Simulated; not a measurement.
**SCF settings study, TiSi**

TiSi is taken in the coordinates of a database entry, unrelaxed (space group Pmm2), 8 atoms in the cell. Forces or pressure are large there, so the entry is far from the computed equilibrium and may be faulty or of a sample under other conditions. Source: COD entry 1539473; the sample's temperature and pressure aren't taken into account, and it need not be the stable phase.

```
CELL_PARAMETERS angstrom
3.61800 0.00000 0.00000
0.00000 6.49200 0.00000
0.00000 0.00000 4.97300
ATOMIC_POSITIONS crystal
Ti 0.00000 0.50000 0.00000
Ti 0.50000 0.50000 0.50000
Si 0.00000 0.76600 0.62500
Si 0.00000 0.23400 0.62500
Si 0.50000 0.28800 0.07800
Si 0.50000 0.71200 0.07800
Ti 0.50000 0.00000 0.50000
Ti 0.00000 0.00000 0.00000
```

Atoms are numbered from 1 in the order listed.

All numbers below come from DFT, PBE, PAW, plane waves, scalar-relativistic (development build ahead of 0.2.0).

* Plane-wave cutoff: 420 eV
* k-point mesh: 7×4×5 (Γ-centred)
* Occupations: Fermi–Dirac smearing, 0.1 eV
* Valence electrons: 64
* Spin: off

The starting density is a sum of atomic densities corrected by a trained network, so it is already close to self-consistency.

The run was started with:
```sh
dft run input.yaml --threads 2 --pin off --max-ram 5120MiB --backend cpu --events-out ev --progress --plain --runs-dir out
```

Machine: 2 threads of Arm Neoverse V2, on a shared host.

One run per row. The search for lower states is off throughout, and rows that name a mixer don't switch to direct minimisation unless they say so. “A, then B” is a new run with the settings A changed by B. Counts include iterations that the program adds to test a close or to solve more bands, and some failed runs stop two short of their limit.

```tsv
settings	iteration limit	outcome	wall time (s)	result against the default run
default SCF settings	default	converged in 7 iterations	7.4	reference
iteration limit 15	15	converged in 7 iterations	7.4	the same free energy
MSR1 mixing, preconditioner Resta	60	converged in 11 iterations	9.6	the same free energy, Resta's filter was dropped, as the levels read as a metal's, so the mixing went unfiltered
linear mixing, β 0.5, no preconditioner	60	cut off at the time limit after 21 iterations	230	cycles
Broyden, β 0.3, history 8, no preconditioner	60	converged in 11 iterations	9.2	the same free energy
k-point mesh 4x2x3	60	converged in 7 iterations	2.4	free energy shifted by +5.9 meV/atom, forces change by up to 0.090 eV/Å, pressure 17.9 GPa against 17.7
Anderson, β 1.5, history 8	60	input refused	0.02	invalid value for `scf.mixing.beta`: must be finite and in (0, 1]; got 1.5
Anderson, β 1.5, history 8, then β lowered to 0.375	60	converged in 10 iterations	8.6	the same free energy
Broyden, β 1.2, history 8	60	input refused	0.02	invalid value for `scf.mixing.beta`: must be finite and in (0, 1]; got 1.2
Broyden, β 1.2, history 8, then β lowered to 0.3	60	converged in 10 iterations	8.7	the same free energy
Broyden, β 1.0, history 2, no preconditioner	60	cut off at the time limit after 33 iterations	230	diverges
direct minimisation	150	converged in 7 iterations	34	the same free energy
```

With the default settings (MSR1 mixing, preconditioner Kerker) the run converges, with no gap on the k-mesh. At the default threshold and band count the same state takes 7 iterations at best (“default SCF settings”) and 11 at worst (“Broyden, β 0.3, history 8, no preconditioner”). 4 of 12 runs gave no result.
